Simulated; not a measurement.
**PtS2: the effect of functional**

PtS2:

```
Pt S
1.0
     3.51942    0.00000    0.00000
    -1.75971    3.04791    0.00000
     0.00000    0.00000    5.00498
Pt S
1 2
Direct
  0.00000 0.00000 0.00000
  0.66667 0.33333 0.77300
  0.33333 0.66667 0.22700
```

The cell isn't the ideal one: volume scaled by 0.98.

Alike in all runs:

```yaml
Program: an electronic-structure code
Task: single point
Potentials_or_basis: all-electron LAPW, scalar-relativistic
Cutoff: 279 eV (chosen from the basis error)
Basis_error_allowed: 0.002 eV/atom
k_mesh: 9 × 9 × 5
Occupations: fermi-dirac, width 0.05 eV
Spin: no spin polarisation
```

```csv
functional,gap on the mesh (eV),pressure (GPa),largest force (eV/Å)
LDA,0.93,7.1,1.12
PBEsol,?,?,?
r2SCAN,1.22,13.1,1.54
```

Task: What does the run with functional PBEsol give?

Result: gap on the mesh 0.98 eV; pressure 10.0 GPa; largest force 1.27 eV/Å.

Caveats: spin-orbit coupling is left out, which moves the levels of the heavy elements; an odd mesh through Γ misses points on the zone boundary, where band edges often lie; forces of over 1 eV/Å show positions far from the minimum, so gaps and moduli don't describe the material at rest.

Wall times with 3 atoms in the input: LDA single point, 14 s; PBEsol single point, 14 s; r2SCAN single point, 18 s. They ran on 2 threads of Arm Neoverse V2. The times give a sense of scale, and aren't a controlled comparison. The hosts were shared, and the program was a development build.
